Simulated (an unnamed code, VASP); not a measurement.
# PbO: VASP beside the unnamed code, part 2 of 2

Wanted: the spread between two codes on one cell, functional and k mesh. The cell is taken from a series of runs on this material, whose earlier steps may have relaxed, scaled, displaced or heated it; both programs get it as it stands.

VASP 6.6.1 and the unnamed code.

So far: Set-up; the unnamed code: single point, HSE06.

## Step 3: VASP: single point, HSE06

Level of this step: HSE06; plane waves and PAW (Pb_d, O) (VASP).

The same cell, functional and mesh now go to VASP, with its own data sets.

Lines of VASP's logs that name or quote its potential files are left out.

The run reads the wave functions of an earlier VASP run, which isn't shown here.

File INCAR:

```
SYSTEM = PbO
PREC = Accurate
ENCUT = 520
EDIFF = 1E-06
NELM = 100
ISMEAR = 0
SIGMA = 0.01
LREAL = .FALSE.
ALGO = Normal
LHFCALC = .TRUE.
AEXX = 0.25
GGA = PE
HFSCREEN = 0.208
LASPH = .TRUE.
NBANDS = 49
PRECFOCK = Fast
LORBIT = 11
LWAVE = .FALSE.
LCHARG = .FALSE.
NCORE = 8
ISIF = 2
```

File POSCAR:

```
PbO
1.0
    0.0000000000      0.0000000000      5.4517000000
    5.7907900000      0.0000000000      0.0000000000
    0.0000000000      6.2551200000      0.0000000000
Pb O
4 4
Direct
    0.7524840000      0.4740810000      0.2892442064
    0.7524840000      0.9740810000      0.7107557936
    0.2524840000      0.5259190000      0.7107557936
    0.2524840000      0.0259190000      0.2892442064
    0.8670500000      0.1156670000      0.3900175652
    0.8670500000      0.6156670000      0.6099824348
    0.3670500000      0.3843330000      0.3900175652
    0.3670500000      0.8843330000      0.6099824348
```

File KPOINTS:

```
Automatic mesh
0
Gamma
2 2 2
0 0 0
```

PAW data sets: Pb_d and O (PBE family, release 64).

Launch:

```console
mpirun -np 8 vasp_std
```

Numbers of over 12 decimals in the logs are rounded to 6 here.

Output:

```text
[banner, memory and clock lines left out]
running    8 mpi-ranks, on    1 nodes
 distrk:  each k-point on    8 cores,    1 groups
 distr:  one band on    8 cores,    1 groups

 POSCAR found type information on POSCAR PbO
 POSCAR found :  2 types and       8 ions
|                                                                             |
|           W    W    AA    RRRRR   N    N  II  N    N   GGGG   !!!           |
|           W    W   A  A   R    R  NN   N  II  NN   N  G    G  !!!           |
|           W    W  A    A  R    R  N N  N  II  N N  N  G       !!!           |
|           W WW W  AAAAAA  RRRRR   N  N N  II  N  N N  G  GGG   !            |
|           WW  WW  A    A  R   R   N   NN  II  N   NN  G    G                |
|           W    W  A    A  R    R  N    N  II  N    N   GGGG   !!!           |
|                                                                             |
|     For optimal performance we recommend to set                             |
|       NCORE = 2 up to number-of-cores-per-socket                            |
|     NCORE specifies how many cores store one orbital (NPAR=cpu/NCORE).      |
|     This setting can greatly improve the performance of VASP for DFT.       |
|     The default, NCORE=1 might be grossly inefficient on modern             |
|     multi-core architectures or massively parallel machines. Do your        |
|     Unfortunately you need to use the default for GW and RPA                |
|     calculations (for HF NCORE is supported but not extensively tested      |
|     yet).                                                                   |
|                                                                             |

 LDA part: xc-table for (Slater+PW92), standard interpolation
 found WAVECAR, reading the header
 POSCAR, INCAR and KPOINTS ok, starting setup
 FFT: planning ... GRIDC
 FFT: planning ... GRID_SOFT
 FFT: planning ... GRID
 reading WAVECAR
 the WAVECAR file was read successfully
 initial charge from wavefunction
 entering main loop
       N       E                     dE             d eps       ncg     rms          rms(c)
DAV:   1    -0.528624835751E+02   -0.52862E+02   -0.16820E+00   864   0.116E+01    0.119E+00
DAV:   2    -0.528809735129E+02   -0.18490E-01   -0.30309E-01  1011   0.254E+00    0.725E-01
DAV:   3    -0.528779429106E+02    0.30306E-02   -0.55245E-02  1222   0.125E+00    0.504E-01
DAV:   4    -0.528769843997E+02    0.95851E-03   -0.42280E-03  1097   0.539E-01    0.308E-01
DAV:   5    -0.528761758221E+02    0.80858E-03   -0.20115E-03  1163   0.307E-01    0.140E-01
DAV:   6    -0.528760682131E+02    0.10761E-03   -0.30066E-04  1026   0.114E-01    0.784E-02
DAV:   7    -0.528760141200E+02    0.54093E-04   -0.70931E-05  1179   0.692E-02    0.488E-02
DAV:   8    -0.528760135578E+02    0.56221E-06   -0.34420E-05  1000   0.328E-02    0.310E-02
DAV:   9    -0.528760148665E+02   -0.13087E-05   -0.62015E-06   910   0.199E-02    0.177E-02
DAV:  10    -0.528760168944E+02   -0.20278E-05   -0.26043E-06   696   0.995E-03    0.991E-03
DAV:  11    -0.528760184396E+02   -0.15452E-05   -0.50072E-07   514   0.676E-03    0.605E-03
DAV:  12    -0.528760194850E+02   -0.10455E-05   -0.50545E-07   497   0.519E-03    0.373E-03
DAV:  13    -0.528760201511E+02   -0.66602E-06   -0.18375E-07   486   0.383E-03
   1 F= -.52876020E+02 E0= -.52876020E+02  d E =-.110549E-15
```

From OUTCAR (step 3):

```text
ion  position               nearest neighbor table
   1  0.752  0.474  0.289-   7 2.25   6 2.26   5 2.26   4 3.76   4 3.76   3 3.80   3 3.80   2 3.92
                             2 3.92
   2  0.752  0.974  0.711-   8 2.25   5 2.26   6 2.26   3 3.76   3 3.76   4 3.80   4 3.80   1 3.92
                             1 3.92
   3  0.252  0.526  0.711-   6 2.25   7 2.26   8 2.26   2 3.76   2 3.76   1 3.80   1 3.80   4 3.92
                             4 3.92
   4  0.252  0.026  0.289-   5 2.25   8 2.26   7 2.26   1 3.76   1 3.76   2 3.80   2 3.80   3 3.92
                             3 3.92
   5  0.867  0.116  0.390-   4 2.25   2 2.26   1 2.26
   6  0.867  0.616  0.610-   3 2.25   1 2.26   2 2.26
   7  0.367  0.384  0.390-   1 2.25   3 2.26   4 2.26
   8  0.367  0.884  0.610-   2 2.25   4 2.26   3 2.26

  LATTYP: Found a simple orthorhombic cell.
 ALAT       =     5.4517000000
 B/A-ratio  =     1.0621989471
 C/A-ratio  =     1.1473705450

 Subroutine GETGRP returns: Found  4 space group operations
 (whereof  1 operations were pure point group operations)

The static configuration has the point symmetry C_1 .
 The point group associated with its full space group is C_2v.

 Found      8 irreducible k-points:

   k-points           NKPTS =      8   k-points in BZ     NKDIM =      8   number of bands    NBANDS=     49

   dimension x,y,z NGX =    42 NGY =   48 NGZ =   48
   dimension x,y,z NGXF=    84 NGYF=   96 NGZF=   96

   ENCUT  =  520.0 eV  38.22 Ry    6.18 a.u.  10.14 10.77 11.63*2*pi/ulx,y,z

   NELECT =      80.0000    total number of electrons

 k-points in reciprocal lattice and weights: Automatic mesh
   0.00000000  0.00000000  0.00000000       0.125
   0.50000000  0.00000000  0.00000000       0.125
   0.00000000  0.50000000  0.00000000       0.125
   0.50000000  0.50000000  0.00000000       0.125
   0.00000000  0.00000000  0.50000000       0.125
   0.50000000  0.00000000  0.50000000       0.125
   0.00000000  0.50000000  0.50000000       0.125
   0.50000000  0.50000000  0.50000000       0.125

  exchange ACFDT corr.  =         0.00000000  see jH, gK, PRB 81, 115126

 average (electrostatic) potential at core
       1 -87.4899       2 -87.4899       3 -87.4899       4 -87.4899       5 -64.9023
       6 -64.9023       7 -64.9023       8 -64.9023

 E-fermi :   2.1576

 k-point     1 :       0.0000    0.0000    0.0000
  band No.  band energies     occupation
    ...
     36       0.0805      2.00000
     37       0.7357      2.00000
     38       1.0255      2.00000
     39       1.5000      2.00000
     40       2.1033      2.00000
     41       6.0335      0.00000
     42       6.1233      0.00000
     43       6.3944      0.00000
     44       7.6517      0.00000
     45       8.3415      0.00000
    ...

 k-point     2 :       0.5000    0.0000    0.0000
  band No.  band energies     occupation
    ...
     36       0.2006      2.00000
     37       0.4404      2.00000
     38       0.4404      2.00000
     39       1.5120      2.00000
     40       1.5120      2.00000
     41       6.7664      0.00000
     42       6.7664      0.00000
     43       7.2432      0.00000
     44       7.2432      0.00000
     45       7.7346      0.00000
    ...

 k-point     3 :       0.0000    0.5000    0.0000
  band No.  band energies     occupation
    ...
     36       0.4778      2.00000
     37       0.7475      2.00000
     38       0.7475      2.00000
     39       1.5186      2.00000
     40       1.5186      2.00000
     41       7.0623      0.00000
     42       7.0623      0.00000
     43       7.4366      0.00000
     44       7.4366      0.00000
     45       7.5404      0.00000
    ...

  Total       -3.8702365     -3.3856539     -3.9633019      0.0000000      0.0000000      0.0000000
  in kB      -31.4009422    -27.4693085    -32.1560230      0.0000000      0.0000000      0.0000000
  external PRESSURE =     -30.3420912 kB  Pullay stress =       0.0000000 kB

  energy-cutoff  :      520.00
  volume of cell :      197.47
      direct lattice vectors                 reciprocal lattice vectors
     0.000000000  0.000000000  5.451700000     0.000000000  0.000000000  0.183429022
     5.790790000  0.000000000  0.000000000     0.172688010  0.000000000  0.000000000
     0.000000000  6.255120000  0.000000000     0.000000000  0.159869035  0.000000000

 POSITION                                       TOTAL-FORCE (eV/Angst)
 -----------------------------------------------------------------------------------
      2.74530      1.80926      4.10232        -0.236494      0.510728     -0.064503
      5.64070      4.44586      4.10232        -0.236494     -0.510728     -0.064503
      3.04549      4.44586      1.37647         0.236494     -0.510728     -0.064503
      0.15009      1.80926      1.37647         0.236494      0.510728     -0.064503
      0.66980      2.43961      4.72690         0.091508      0.161317      0.064503
      3.56520      3.81551      4.72690         0.091508     -0.161317      0.064503
      2.22559      2.43961      2.00105        -0.091508      0.161317      0.064503
      5.12099      3.81551      2.00105        -0.091508     -0.161317      0.064503
 -----------------------------------------------------------------------------------
    total drift:                                0.000013      0.000056      0.004201

  FREE ENERGIE OF THE ION-ELECTRON SYSTEM (eV)
  ---------------------------------------------------
  free  energy   TOTEN  =       -52.8760201511 eV

  energy  without entropy=      -52.8760201511  energy(sigma->0) =      -52.87602015

 total charge
# of ion       s       p       d       tot
------------------------------------------
    1        1.404   0.599   9.875  11.879
    2        1.404   0.599   9.875  11.879
    3        1.404   0.599   9.875  11.879
    4        1.404   0.599   9.875  11.879
    5        1.576   3.406   0.000   4.982
    6        1.576   3.406   0.000   4.982
    7        1.576   3.406   0.000   4.982
    8        1.576   3.406   0.000   4.982
--------------------------------------------------
tot         11.921  16.019  39.501  67.441

[... 3 further parts left out ...]
```

The k-mesh is coarse for exact exchange; levels may shift by about 0.1 eV on a finer one.

## Step 4: Side by side

Known differences besides the potentials themselves: exact exchange at q = 0 is treated differently, which shows on coarse meshes; VASP keeps PBE cores, the unnamed code makes them for the functional; fixed occupations in the unnamed code, narrow Gaussian smearing in VASP; the data sets hold 112 valence electrons in the unnamed code (on PAW files that the input asks for by source) and 80 in VASP; the cutoff is 930 eV in the unnamed code and 520 eV in VASP; VASP takes a coarser grid for exact exchange (PRECFOCK = Fast). Total energies have different zeros and are not compared.

Both answers:

```
              quantity  unnamed  VASP  difference
gap on the k mesh (eV)   3.300  3.292      +0.007
```

A gap on the mesh is an upper bound, since the band edges may lie between its points; neither run holds spin-orbit coupling, which can move the band edges of a compound of Pb.

## Step 5: What came out

| Quantity | Value |
| --- | --- |
| difference in gap on the k mesh (single point, HSE06) | 0.0074 eV |

**Reading.** The difference in gap on the k mesh is 0.0074 eV (single point, HSE06), within the 0.08 eV picked in this series as the mark of a large difference. The data sets hold unlike numbers of valence electrons (112 in the unnamed code and 80 in VASP), so part of the differences may come from the potentials. Such differences can come from data sets, numerical settings and the points named under the comparisons, not from the functional's error against experiment.

[Lines on the potential files, build, host, timing and source positions are cut from VASP's logs without a mark.]

[Logs are printed without paths, hosts, clocks, repeated set-up lines and the standing remarks that a program may print on its own settings, such as how far it seeks lower states.]

[Hosts, paths, dates, database ids (printed as entryN), source tags and the programs' standing remarks are cut or masked in the printed files.]

[VASP runs that did not converge can be left out without a line of their own.]
